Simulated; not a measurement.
## NaNiO2

The computed numbers are results of PBE+U (U_eff = 6.2 eV on Ni 3d), scalar-relativistic (collinear spin) in a plane-wave PAW code at 420 eV, 12×12×6 k-mesh, Gaussian smearing of 0.05 eV; PAW files: the program's generated set soft_2.

```
CELL_PARAMETERS angstrom
2.71983 -1.45975 -0.00900
2.71983 1.45975 -0.00900
-2.01558 0.00000 5.29525
ATOMIC_POSITIONS crystal
Na 0.50000 0.50000 0.50000
Ni 0.00000 0.00000 0.00000
O 0.28580 0.28580 0.80148
O 0.71420 0.71420 0.19852
```

The chain of runs began from a cell as deposited in COD, expanded in volume.

Magnetic state: ferromagnetic, site spin moments Ni 1.25; O -0.14 μB.

The run above is the reference. The same cell was run again with other input settings; several of them aren't fit for production, so the rows show the settings' effect and aren't properties of the material.

| keys changed | outcome | ΔE (meV/atom) | P (GPa) | gap on the mesh (eV) | cell moment (μB) | largest force component (eV/Å) | SCF iterations | rough core-seconds | new warnings |
| --- | --- | --- | --- | --- | --- | --- | --- | --- | --- |
| none (reference) | converged | 0.0 | 0.0 | metal | 1.00 | 0.007 | – | – | – |
| kpoints.mp_grid.grid: [12, 12, 6] → [18, 18, 9]; scf.eigensolver.kind: "davidson" | converged | 0.0 | 0.0 | metal | 1.00 | 0.008 | 21 | 300 | given moment on shells; look outside group; minimisation memory short |
| hamiltonian.dispersion: "d3bjatm"; hamiltonian.hubbard: {"sites": [{"species": "Ni", "l": "d", "u_eff": 6.2}]} → {"sites": [{"species": "Ni", "l": "d", "u_eff": 3.0}], "double_counting": "fll"} | converged | – | -6.9 | 0.22 | 1.00 | 0.369 | 34 | 220 | given moment on shells |
| basis.ecutwfc: 420 → "500 eV"; scf.occupations.width: 0.05 → null; scf.occupations.method: "gaussian" → "tetrahedron" | converged | -3.5 | 0.0 | metal | 1.00 | 0.012 | 17 | 70 | band table not solved further; tetrahedron derivatives may miss energy slope |
| scf.mixing.algorithm: "broyden"; scf.mixing.beta: 0.9; kpoints.mp_grid.grid: [12, 12, 6] → [6, 6, 3]; scf.eigensolver.kind: "davidson"; basis.precision: "f64" | converged | 0.1 | -0.1 | 0.08 | 1.00 | 0.009 | 25 | 19 | given moment on shells |

ΔE is the energy with the smearing extrapolated to zero. It is left out where the change alters the Hamiltonian or the spin treatment. The varied runs start from atomic densities (corrected by the program's trained start where that serves), with the default search for lower states unless a row changes it, while the reference went on from a saved state, so a magnet may end in another state whatever the setting.

(1) What happens with these changes: basis.ecutwfc: 420 → "350 eV"?

(2) What happens with these changes: scf.occupations.method: "gaussian" → "fermi_dirac"; scf.occupations.width: 0.05 → 0.2; scf.algorithm: "direct_min"?

Answers:

(1) outcome converged, ΔE (meV/atom) 49.7, P (GPa) 0.0, gap on the mesh (eV) metal, cell moment (μB) 1.00, largest force component (eV/Å) 0.015, SCF iterations 18, rough core-seconds 70, new warnings cutoff below recommended; given moment on shells.

(2) outcome converged, ΔE (meV/atom) 4.6, P (GPa) 1.3, gap on the mesh (eV) metal, cell moment (μB) 1.01, largest force component (eV/Å) 0.183, SCF iterations 15, rough core-seconds 280, new warnings given moment on shells.

The pair part of a dispersion correction pulls inward (a three-body part mostly pushes out), and in metals and ionic crystals with large ions it often overbinds.

2 further runs (cut off, refused for memory, with changed atoms or starts, or in doubt) are left out.

Of the reference: Open d and f shells can converge to several self-consistent states; this is the one that the run reached. Site moments are of spin, integrated over atomic spheres. The relaxed cell is 5 % larger in volume than the cell of this structure in the Crystallography Open Database (9.98 Å³/atom, 1954).
